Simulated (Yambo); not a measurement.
# BeSe (F-43m) in Yambo: a series of runs

The runs below take BeSe through G0W0 quasiparticle levels, Hartree-Fock levels, with LDA.

Everything below comes from runs of Yambo 5.3.0. Logs are shortened: lines on timing, memory, paths and dates and some standing lists are left out, and cuts for length are marked.

### 1 The structure

Symmetry: F-43m, No. 216, cubic system. Conventional cell: a = 5.070 Å, b = 5.070 Å, c = 5.070 Å, α = 90.00°, β = 90.00°, γ = 90.00°. Se (site symmetry -43m) has 4 Be at 2.20 Å as nearest neighbours. Around Be (site symmetry -43m) lie 4 Se at 2.20 Å.

### 2 G0W0 quasiparticle levels, LDA

File g0w00.in:

```
gw0
dyson
el_el_corr
rim_cut
HF_and_locXC
ppa
em1d
RandQpts= 1000000
RandGvec= 50 RL
EXXRLvcs= 88 Ry
VXCRLvcs= 88 Ry
Chimod= "HARTREE"
% BndsRnXp
 1 | 160 |
%
NGsBlkXp= 8 Ry
% LongDrXp
 1 | 1 | 1 |
%
PPAPntXp= 27.21138 eV
% GbndRnge
 1 | 160 |
%
GTermKind= "BG"
DysSolver= "n"
ExtendOut
% QPkrange
 1 | 1 | 10 | 12 |
 13 | 13 | 10 | 12 |
%
```

File scf.in:

```
&CONTROL
  calculation = 'scf'
  prefix = 'pwscf'
  outdir = './tmp'
  pseudo_dir = './pseudo'
/
&SYSTEM
  ibrav = 0
  nat = 2
  ntyp = 2
  ecutwfc = 88
  nbnd = 16
  occupations = 'smearing'
  smearing = 'fd'
  degauss = 0.00367493
  force_symmorphic = .true.
/
&ELECTRONS
  conv_thr = 4d-10
  electron_maxstep = 120
  mixing_beta = 0.5
/
ATOMIC_SPECIES
Se    78.9710 Se.upf
Be     9.0122 Be.upf
CELL_PARAMETERS angstrom
   0.0000000000    2.5350000000    2.5350000000
   2.5350000000    0.0000000000    2.5350000000
   2.5350000000    2.5350000000    0.0000000000
ATOMIC_POSITIONS crystal
Se     0.7500000000    0.7500000000    0.7500000000
Be     0.0000000000    0.0000000000    0.0000000000
K_POINTS automatic
10 10 10 0 0 0
```

File nscf.in:

```
&CONTROL
  calculation = 'nscf'
  prefix = 'pwscf'
  outdir = './tmp'
  pseudo_dir = './pseudo'
/
&SYSTEM
  ibrav = 0
  nat = 2
  ntyp = 2
  ecutwfc = 88
  nbnd = 160
  occupations = 'fixed'
  force_symmorphic = .true.
/
&ELECTRONS
  conv_thr = 1d-08
  diago_full_acc = .true.
  diago_thr_init = 1d-06
/
ATOMIC_SPECIES
Se    78.9710 Se.upf
Be     9.0122 Be.upf
CELL_PARAMETERS angstrom
   0.0000000000    2.5350000000    2.5350000000
   2.5350000000    0.0000000000    2.5350000000
   2.5350000000    2.5350000000    0.0000000000
ATOMIC_POSITIONS crystal
Se     0.7500000000    0.7500000000    0.7500000000
Be     0.0000000000    0.0000000000    0.0000000000
K_POINTS automatic
6 6 6 0 0 0
```

Potentials or basis: PseudoDojo 0.4.1 SR LDA standard.

Command:

```sh
$ OMP_NUM_THREADS=1 pw.x -in scf.in > scf.out
$ OMP_NUM_THREADS=1 pw.x -in nscf.in > nscf.out
$ cd tmp/pwscf.save; p2y; mv SAVE ../..; cd ../..
$ OMP_NUM_THREADS=1 yambo
$ OMP_NUM_THREADS=1 yambo -F g0w00.in -J g0w00 -C g0w00_out
```

Yambo's report:

```text
[... sections 02.01 to 02.04 as in the set-up run ...]

  [02.05] Energies & Occupations
  ==============================

  [X] === General ===
  [X] Electronic Temperature                        :  0.000000  0.000000 [eV K]
  [X] Bosonic    Temperature                        :  0.000000  0.000000 [eV K]
  [X] Finite Temperature mode                       : no
  [X] El. density                                   :  0.61386E+24 [cm-3]
  [X] Fermi Level                                   :  7.883998 [eV]

  [X] === Gaps and Widths ===
  [X] Conduction Band Min                           :  2.390052 [eV]
  [X] Valence Band Max                              :  0.000000 [eV]
  [X] Filled Bands                                  :  10
  [X] Empty Bands                                   :   11  160
  [X] Direct Gap                                    :  4.487021 [eV]
  [X] Direct Gap localized at k                     :  1
  [X] Indirect Gap                                  :  2.390052 [eV]
  [X] Indirect Gap between kpts                     :   1  13
  [X] Last valence band width                       :  3.379659 [eV]
  [X] 1st conduction band width                     :  3.210538 [eV]

 [03] Transferred momenta grid and indexing
 ==========================================

 IBZ Q-points                                      :  16
 BZ  Q-points                                      :  216

 K/Q-points units:
 rlu = crystal or reduced units; cc = cartesian coordinates; iku = interal k-units

 Q [ 1]         [rlu]:  0.000000  0.000000  0.000000
 Q [ 2]         [rlu]: -0.66117E-17 -0.66117E-17  0.16667
 Q [ 3]         [rlu]: -0.13223E-16 -0.13223E-16  0.33333
 Q [ 4]         [rlu]:  0.17228E-16  0.17228E-16 -0.50000
 Q [ 5]         [rlu]:  0.23422E-16  0.16667      0.16667
 Q [ 6]         [rlu]:  0.25131E-16  0.16667      0.33333
 Q [ 7]         [rlu]:  0.34314E-16  0.16667      0.50000
 Q [ 8]         [rlu]:  0.59551E-16  0.16667     -0.33333
 Q [ 9]         [rlu]:  0.13223E-16  0.16667     -0.16667
 Q [10]         [rlu]:  0.46845E-16  0.33333      0.33333
 Q [11]         [rlu]:  0.20623E-15  0.33333      0.50000
 Q [12]         [rlu]:  0.68770E-16  0.33333     -0.33333
 Q [13]         [rlu]: -0.67824E-17 -0.50000     -0.50000
 Q [14]         [rlu]:  0.166667  0.333333  0.500000
 Q [15]         [rlu]:  0.166667  0.333333 -0.333333
 Q [16]         [rlu]:  0.166667 -0.500000 -0.333333

 [04] Coloumb potential Random Integration (RIM)
 ===============================================

  [04.01] RIM initialization
  ==========================

  * Diagonal components only detected *

  8 x (sBL volume)        :  0.041785 [a.u.]
  sBZ random points       :  1000000
  Points outside the sBZ  :   7996195
  RL volume               :  1.128182 [a.u.]
  Integrated volume       :  1.128719 [a.u.]

  [04.02] RIM integrals
  =====================

  Gamma point sphere radius             :  0.062944 [a.u.]
  Points outside the sphere             :   799659
  [Int_sBZ(q=0) 1/q^2]*(Vol_sBZ)^(-1/3) =:  7.764404
                                 should be <:  7.795600
  [WR./g0w00//ndb.RIM]------------------------------------------------------------
   Brillouin Zone Q/K grids (IBZ/BZ)                :   16  216   16  216
   Coulomb cutoff potential                         : none
   Coulombian RL components                         :   51
   Coulombian diagonal components                   : yes
   RIM random points                                :  1000000
   RIM  RL volume             [a.u.]                :  1.128719
   Real RL volume             [a.u.]                :  1.128182
   Eps^-1 reference component                       : 0
   Eps^-1 components                                :  0.000000  0.000000  0.000000
   RIM anysotropy factor                            :  0.000000

  Summary of Coulomb integrals for non-metallic bands |Q|[au] RIM/Bare

  Q [1] 0.100000E-4 0.995998 * Q [2] 0.189314 1.065683
  Q [5] 0.218601 1.065194 * Q [9] 0.309148 1.026119
  Q [6] 0.362508 1.019967 * Q [3] 0.378628 1.017314
  Q [10] 0.437202 1.014132 * Q [8] 0.476429 1.010838
  Q [14] 0.488806 1.011005 * Q [7] 0.535460 1.009135
  Q [11] 0.567942 1.008371 * Q [4] 0.567942 1.007575
  Q [12] 0.618296 1.006648 * Q [15] 0.646630 1.006102
  Q [13] 0.655802 1.005892 * Q [16] 0.691276 1.005337

 [05] Dipoles
 ============

  [05.01] Setup: observables and procedures
  =========================================

  [WF-Oscillators/G space/Transverse up loader] Normalization (few states)  min/max  :  0.85250E-17   1.0000

[... 51 lines left out ...]
 [X-CG] R(p) Tot o/o(of R):    25239   324000      100
 [X-CG] R(p) Tot o/o(of R):    38401   324000      100
 [X-CG] R(p) Tot o/o(of R):    56274   324000      100
 [X-CG] R(p) Tot o/o(of R):    53205   324000      100
 [X-CG] R(p) Tot o/o(of R):    50641   324000      100
 [X-CG] R(p) Tot o/o(of R):    48764   324000      100
 [X-CG] R(p) Tot o/o(of R):    37268   324000      100
 [X-CG] R(p) Tot o/o(of R):    53021   324000      100
 [X-CG] R(p) Tot o/o(of R):    46609   324000      100
 [X-CG] R(p) Tot o/o(of R):    25759   324000      100
 [X-CG] R(p) Tot o/o(of R):    57091   324000      100
 [X-CG] R(p) Tot o/o(of R):    55226   324000      100
 [X-CG] R(p) Tot o/o(of R):    47756   324000      100

 [07] Local Exchange-Correlation + Non-Local Fock
 ================================================

 [VXC] Plane waves :  3143
 [EXS] Plane waves :  3143

 QP @ state[ 1 ] K range:  1  1
 QP @ state[ 1 ] b range:  10  12
 QP @ state[ 2 ] K range:  13  13
 QP @ state[ 2 ] b range:  10  12

 [xc] Functional : Slater exchange(X)+Perdew & Wang(C)
 [xc] LIBXC used to calculate xc functional
  PP Number of Atomic Species                      :  2
  NLCC RL compoments                               :  24357
  PP Number of Atomic Species                      :  2
  NLCC RL compoments                               :  24357
 [WR./g0w00//ndb.HF_and_locXC]---------------------------------------------------
  Brillouin Zone Q/K grids (IBZ/BZ)                :   16  216   16  216
  RL vectors                                       :   3839 [WF]
  Fragmentation                                    : no
  Electronic Temperature                           :  0.000000 [K]
  Bosonic    Temperature                           :  0.000000 [K]
  Green`s function   wavefunctions                 : Slater exchange(X)+Perdew & Wang(C)
  Total number of QP states                        :   6
  Exchange RL vectors                              :  3143
  Exchange summation bands                         :  10
  RIM RL components                                :   51
  RIM random points                                :  1000000

 [xc] E_xc :  -13.82210 [Ha]
      E_xc :  -27.64420 [Ry]

  Local XC kind (lXC) : Slater exchange(X)+Perdew & Wang(C)
  Non-Local XC kind (nlXC) : Hartree-Fock

  Corrections @ K [1] :  [eV]
 <10|nlXC|10> = -17.90042  0.24453E-17 <10|lXC|10> = -14.69975  0.000000
 <11|nlXC|11> = -8.008078  0.20858E-17 <11|lXC|11> = -12.80521  0.000000
 <12|nlXC|12> = -5.931153 -0.72112E-18 <12|lXC|12> = -11.22666  0.000000

  Corrections @ K [13] :  [eV]
 <10|nlXC|10> = -17.01041 -0.25481E-17 <10|lXC|10> = -13.13007  0.94408E-16
 <11|nlXC|11> = -5.456652 -0.18766E-18 <11|lXC|11> = -9.820768  0.000000
 <12|nlXC|12> = -5.724425  0.14900E-18 <12|lXC|12> = -10.55536  0.000000

 [08] Dyson equation: Newton solver
 ==================================

 [WARNING] Response block size in GW reduced to 89      RL (4085    mHa)

  [08.01] G0W0 (W PPA)
  ====================

  [  GW  ] Bands range     :    1  160
  [GW/PPA] G damping       :  0.100000 [eV]

  QP @ state[ 1 ] K range:  1  1
  QP @ state[ 1 ] b range:  10  12
  QP @ state[ 2 ] K range:  13  13
  QP @ state[ 2 ] b range:  10  12
[... 51 lines left out ...]
   :: Time ordering fails/rest    :  0.500143
   :: Mean rel dev of PP cond     :  0.558648
   Current Q-pt index             :  14
   :: PP condition fails/total    :  0.583765
   :: Time ordering fails/rest    :  0.502275
   :: Mean rel dev of PP cond     :  0.583631
   Current Q-pt index             :  15
   :: PP condition fails/total    :  0.578462
   :: Time ordering fails/rest    :  0.501647
   :: Mean rel dev of PP cond     :  0.578343
   Current Q-pt index             :  16
   :: PP condition fails/total    :  0.573665
   :: Time ordering fails/rest    :  0.502221
   :: Mean rel dev of PP cond     :  0.573555

  [08.02] QP properties and I/O
  =============================

  Legend (energies in eV)
  - B  : Band       - Eo  : bare energy
  - E  : QP energy  - Z   : Renormalization factor
  - So : Sc(Eo)     - S   : Sc(E)
  - dSp: Sc derivative precision

  - lXC: Local XC (Slater exchange(X)+Perdew & Wang(C))
  -nlXC: non-Local XC (Hartree-Fock)

  QP [eV] @ K [1] (iku):  0.000000  0.000000  0.000000
   B=10 Eo=  0.00 E= -1.36 E-Eo= -1.36 Re(Z)=0.81 Im(Z)=-0.116217E-2 nlXC= -17.9004 lXC= -14.6997 So=  1.52827
   B=11 Eo=  4.49 E=  4.94 E-Eo=  0.45 Re(Z)=0.82 Im(Z)=-0.116427E-2 nlXC= -8.00808 lXC= -12.8052 So= -4.24222
   B=12 Eo=  4.96 E=  5.73 E-Eo=  0.77 Re(Z)=0.82 Im(Z)=-0.120140E-2 nlXC= -5.93115 lXC= -11.2267 So= -4.34826

  QP [eV] @ K [13] (iku): -0.500000  0.000000  0.000000
   B=10 Eo= -2.82 E= -4.17 E-Eo= -1.35 Re(Z)=0.80 Im(Z)=-0.132146E-2 nlXC= -17.0104 lXC= -13.1301 So=  2.18717
   B=11 Eo=  2.39 E=  2.86 E-Eo=  0.47 Re(Z)=0.83 Im(Z)=-0.111905E-2 nlXC= -5.45665 lXC= -9.82077 So= -3.79859
   B=12 Eo=  4.15 E=  4.79 E-Eo=  0.64 Re(Z)=0.82 Im(Z)=-0.115187E-2 nlXC= -5.72443 lXC= -10.5554 So= -4.05460

  [WR./g0w00//ndb.QP]-------------------------------------------------------------
   Lattice constants                                :  4.790456  4.790456  4.790456
   Coulomb cutoff potential                         : none
   Electronic Temperature                           :  0.000000 [K]
   Bosonic    Temperature                           :  0.000000 [K]
   Green`s function   energies                      : Slater exchange(X)+Perdew & Wang(C)
   wavefunctions                                    : Slater exchange(X)+Perdew & Wang(C)
   PPA    diel. fun.  energies                      : Slater exchange(X)+Perdew & Wang(C)
   wavefunctions                                    : Slater exchange(X)+Perdew & Wang(C)
   QP tot states                                    :   6
   GW solver                                        : Newton
   GW approximation                                 : PPA
   PPA imaginary Energy                             :  27.21138 ev
   RIM G`s                                          :   51
   RIM random pts                                   :  1000000
   dS/dw steps                                      :  2
   dS/dw step                                       :  0.100000 ev
   X G`s                                            :   89 used
   X G`s                                            :   89 disk
   X bands                                          :    1  160
   X poles                                          :  100.0000 o/o
   X e/h E range                                    : -1.000000 -1.000000 ev
   X Hxc Kernel                                     : HARTREE
   X BZ energy Double Grid                          : no
   X Optical Averaged directions                    : none
   Sc/G bands                                       :    1  160
   Sc/G damping                                     :  0.100000 ev
   Sc bands terminator                              : yes
   Sc terminator kind                               : BG
   Sc Terminator pole                               :  40.81708
   Sx RL components                                 :  3143

   QP @ state[ 1 ] K range                          :  1  1
   QP @ state[ 1 ] b range                          :  10  12
   QP @ state[ 2 ] K range                          :  13  13
   QP @ state[ 2 ] b range                          :  10  12
   GF energies kind                                 : Slater exchange(X)+Perdew & Wang(C)
   GF WF`s kind                                     : Slater exchange(X)+Perdew & Wang(C)
   Xs energies kind                                 : Slater exchange(X)+Perdew & Wang(C)
   Xs WF`s kind                                     : Slater exchange(X)+Perdew & Wang(C)
```

Run time: 31 min. Hardware: 1 thread of AMD EPYC 7R43 (Zen 3), shared host; peak memory 0.61 GiB.

What came out:

| Quantity | Value |
| --- | --- |
| Band gap on the k mesh, mean-field level | 2.39 eV, indirect (least direct gap 4.49 eV) |
| Quasiparticle gap | 4.22 eV |
| Least direct quasiparticle gap | 6.30 eV |
| Quasiparticle gap at Γ | 6.30 eV |
| Band gap of the same states before the correction | 2.39 eV |

Quasiparticle terms (eV):
```csv
k point,band,Kohn-Sham level,Vxc,Σx,Σc,Z,result
"(0.000, 0.000, 0.000)",10,0.00,-14.70,-17.90,1.53,0.81,-1.36
"(0.000, 0.000, 0.000)",11,4.49,-12.81,-8.01,-4.24,0.82,4.94
"(0.000, 0.000, 0.000)",12,4.96,-11.23,-5.93,-4.35,0.82,5.73
"(0.000, -0.500, -0.500)",10,-2.82,-13.13,-17.01,2.19,0.80,-4.17
"(0.000, -0.500, -0.500)",11,2.39,-9.82,-5.46,-3.80,0.83,2.86
"(0.000, -0.500, -0.500)",12,4.15,-10.56,-5.72,-4.05,0.82,4.79
```

Caveat: the potentials hold a filled d shell without the s and p states of that shell, which can shift GW gaps by tenths of an eV, either way; this version prints the column dSc/dw multiplied by 27.2; the terminator is approximate in this version, by hundredths of an eV. A k mesh can miss the band edges.

### 3 Hartree-Fock levels, LDA

File hf2.in:

```
rim_cut
HF_and_locXC
RandQpts= 1000000
RandGvec= 50 RL
EXXRLvcs= 88 Ry
VXCRLvcs= 88 Ry
% QPkrange
 1 | 1 | 10 | 12 |
 13 | 13 | 10 | 12 |
%
```

scf.in is that of step 2.

nscf.in is that of step 2.

Potentials or basis: PseudoDojo 0.4.1 SR LDA standard.

Command:

```sh
$ OMP_NUM_THREADS=1 pw.x -in scf.in > scf.out
$ OMP_NUM_THREADS=1 pw.x -in nscf.in > nscf.out
$ cd tmp/pwscf.save; p2y; mv SAVE ../..; cd ../..
$ OMP_NUM_THREADS=1 yambo
$ mkdir -p hf2; ln -s $PWD/g0w00/ndb.RIM hf2/
$ OMP_NUM_THREADS=1 yambo -F hf2.in -J hf2 -C hf2_out
```

Yambo's report:

```text
[... sections 02.01 to 02.04 as in the set-up run ...]

  [02.05] Energies & Occupations
  ==============================

  [X] === General ===
  [X] Electronic Temperature                        :  0.000000  0.000000 [eV K]
  [X] Bosonic    Temperature                        :  0.000000  0.000000 [eV K]
  [X] Finite Temperature mode                       : no
  [X] El. density                                   :  0.61386E+24 [cm-3]
  [X] Fermi Level                                   :  7.883998 [eV]

  [X] === Gaps and Widths ===
  [X] Conduction Band Min                           :  2.390052 [eV]
  [X] Valence Band Max                              :  0.000000 [eV]
  [X] Filled Bands                                  :  10
  [X] Empty Bands                                   :   11  160
  [X] Direct Gap                                    :  4.487021 [eV]
  [X] Direct Gap localized at k                     :  1
  [X] Indirect Gap                                  :  2.390052 [eV]
  [X] Indirect Gap between kpts                     :   1  13
[... 56 lines left out ...]
 [xc] Functional : Slater exchange(X)+Perdew & Wang(C)
 [xc] LIBXC used to calculate xc functional
  PP Number of Atomic Species                      :  2
  NLCC RL compoments                               :  24357
  PP Number of Atomic Species                      :  2
  NLCC RL compoments                               :  24357
 [WR./hf2//ndb.HF_and_locXC]-----------------------------------------------------
  Brillouin Zone Q/K grids (IBZ/BZ)                :   16  216   16  216
  RL vectors                                       :   3839 [WF]
  Fragmentation                                    : no
  Electronic Temperature                           :  0.000000 [K]
  Bosonic    Temperature                           :  0.000000 [K]
  Green`s function   wavefunctions                 : Slater exchange(X)+Perdew & Wang(C)
  Total number of QP states                        :   6
  Exchange RL vectors                              :  3143
  Exchange summation bands                         :  10
  RIM RL components                                :   51
  RIM random points                                :  1000000

 [xc] E_xc :  -13.82210 [Ha]
      E_xc :  -27.64420 [Ry]

  Local XC kind (lXC) : Slater exchange(X)+Perdew & Wang(C)
  Non-Local XC kind (nlXC) : Hartree-Fock

  Corrections @ K [1] :  [eV]
 <10|nlXC|10> = -17.90042  0.24453E-17 <10|lXC|10> = -14.69975  0.000000
 <11|nlXC|11> = -8.008078  0.20858E-17 <11|lXC|11> = -12.80521  0.000000
 <12|nlXC|12> = -5.931153 -0.72112E-18 <12|lXC|12> = -11.22666  0.000000

  Corrections @ K [13] :  [eV]
 <10|nlXC|10> = -17.01041 -0.25481E-17 <10|lXC|10> = -13.13007  0.94408E-16
 <11|nlXC|11> = -5.456652 -0.18766E-18 <11|lXC|11> = -9.820768  0.000000
 <12|nlXC|12> = -5.724425  0.14900E-18 <12|lXC|12> = -10.55536  0.000000
```

It took 1.8 min on 1 thread of AMD EPYC 7R43 (Zen 3), shared host; peak memory 0.28 GiB.

Results:

```
Band gap on the k mesh, mean-field level          : 2.39 eV, indirect (least direct gap 4.49 eV)
Quasiparticle gap                                 : 9.95 eV
Least direct quasiparticle gap                    : 12.48 eV
Quasiparticle gap at Γ                            : 12.48 eV
Band gap of the same states before the correction : 2.39 eV
```

Quasiparticle terms (eV):
| k point | band | Kohn-Sham level | Vxc | Σx | Σc | Z | result |
| --- | --- | --- | --- | --- | --- | --- | --- |
| (0.000, 0.000, 0.000) | 10 | 0.00 | -14.70 | -17.90 | - | - | -3.20 |
| (0.000, 0.000, 0.000) | 11 | 4.49 | -12.81 | -8.01 | - | - | 9.28 |
| (0.000, 0.000, 0.000) | 12 | 4.96 | -11.23 | -5.93 | - | - | 10.25 |
| (0.000, -0.500, -0.500) | 10 | -2.82 | -13.13 | -17.01 | - | - | -6.70 |
| (0.000, -0.500, -0.500) | 11 | 2.39 | -9.82 | -5.46 | - | - | 6.75 |
| (0.000, -0.500, -0.500) | 12 | 4.15 | -10.56 | -5.72 | - | - | 8.98 |

Caveat: the potentials hold a filled d shell without the s and p states of that shell, which can shift GW gaps by tenths of an eV, either way.
